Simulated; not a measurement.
# MgBi2O6, one structure, two calculations

Cell: a Materials Project structure (computed, not necessarily an observed phase).

Space group P4_2/mnm (No. 136); a = 4.8547, c = 9.8148 Å.

| site | Wyckoff | site symmetry | x | y | z |
| --- | --- | --- | --- | --- | --- |
| Mg | 2a | m.mm | 0.0000 | 0.0000 | 0.0000 |
| Bi | 4e | 2.mm | 0.5000 | 0.5000 | 0.8332 |
| O7 | 8j | ..m | 0.6918 | 0.6918 | 0.6648 |
| O13 | 4f | m.2m | 0.3023 | 0.3023 | 0.0000 |

One atom of each set is listed.

First run. The numbers come from a DFT calculation (PBE, plane waves and PAW, scalar-relativistic, 420 eV cutoff, Γ-centred 5×5×3 k-points, Fermi–Dirac smearing 0.02 eV).

```json
{"site": "Mg", "V_zz (10²¹ V/m²)": "0.69", "η": "0.56"}
{"site": "Bi", "V_zz (10²¹ V/m²)": "11.02", "η": "0.95"}
{"site": "O7", "V_zz (10²¹ V/m²)": "11.91", "η": "0.96"}
{"site": "O13", "V_zz (10²¹ V/m²)": "-12.14", "η": "0.75"}
```

Second run. The same atoms and settings, except that the mesh is 7×7×4 and the Fermi–Dirac smearing is 0.05 eV.

Q: What does the second run give?

A: 

| site | V_zz | η | change of V_zz |
| --- | --- | --- | --- |
| Mg | 0.69 | 0.57 | 0.00 |
| Bi | 11.02 | 0.95 | 0.00 |
| O7 | 11.93 | 0.97 | +0.02 |
| O13 | -12.18 | 0.74 | -0.04 |

The largest change of V_zz is on O13, from -12.14 to -12.18.

At this cell the principal stresses reach 5 GPa in size with PBE, which can matter for small gradients. Spin–orbit coupling is left out, which by the program's warning shifts gradients at and beside heavy atoms such as Bi by some per cent, and by up to a factor of two. Semilocal functionals make gaps too small and can close them, so the real compound need not be a metal.

Of two timed runs behind this (inputs of 18 atoms), the shorter took 16 s of wall time and the longer 30 s, on one thread of AMD EPYC 9R14 (Zen 4). Launch command: `dft run input.yaml --threads 1 --pin off --max-ram 2560MiB --backend cpu --events-out ev --progress --plain --runs-dir out`. The hosts were shared with other jobs. The program was a development build.
